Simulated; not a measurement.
Input and command of a calculation (plane waves; scalar-relativistic PAW potentials unless the input names others):

```yaml
crystal:
  lattice:
    - [5.1741006706, -1.8460112695, 0.0092216997]
    - [5.1741006706, 1.8460112695, 0.0092216997]
    - [-4.2628772782, 0.0, 7.2195216653]
  atoms:
    - { symbol: Ta, position: [0.849473423, 0.849473423, 0.811635295] }
    - { symbol: Ta, position: [0.150526577, 0.150526577, 0.188364705] }
    - { symbol: Sb, position: [0.1483163126, 0.1483163126, 0.5347722197] }
    - { symbol: Sb, position: [0.8516836874, 0.8516836874, 0.4652277803] }
    - { symbol: Sb, position: [0.4051157328, 0.4051157328, 0.1124451321] }
    - { symbol: Sb, position: [0.5948842672, 0.5948842672, 0.8875548679] }
basis:
  ecutwfc: 420
kpoints:
  mp_grids: { grid: [12, 12, 6] }
hamiltonian:
  xc: pbe
scf:
  occupations: { method: gaussian, width: 0.1 }
  max_iter: 80
output:
  forces: true
  eigenvalues: true
  stress: true
```

```bash
dft run input.yaml --threads 1 --pin off --max-ram 2560MiB --backend cpu --events-out ev --progress --plain --runs-dir out
```

Q: What will the program do with this input?

A: The program refuses it, because of a misspelt key (the key kpoints.mp_grid typed as mp_grids). With the key spelt rightly it is accepted.

Abridged log:
```
Error: YAML parse error: error: line 16 column 3: unknown field `mp_grids`, expected one of mp_grid, list, band_path, initial_grid, further_shifts
  --> <input>:16:3
   |
14 |   ecutwfc: 420
15 | kpoints:
16 |   mp_grids: { grid: [12, 12, 6] }
   |   ^ unknown field `mp_grids`, expected one of mp_grid, list, band_path, initial_grid, further_shifts
17 | hamiltonian:
18 |   xc: pbe
   |
```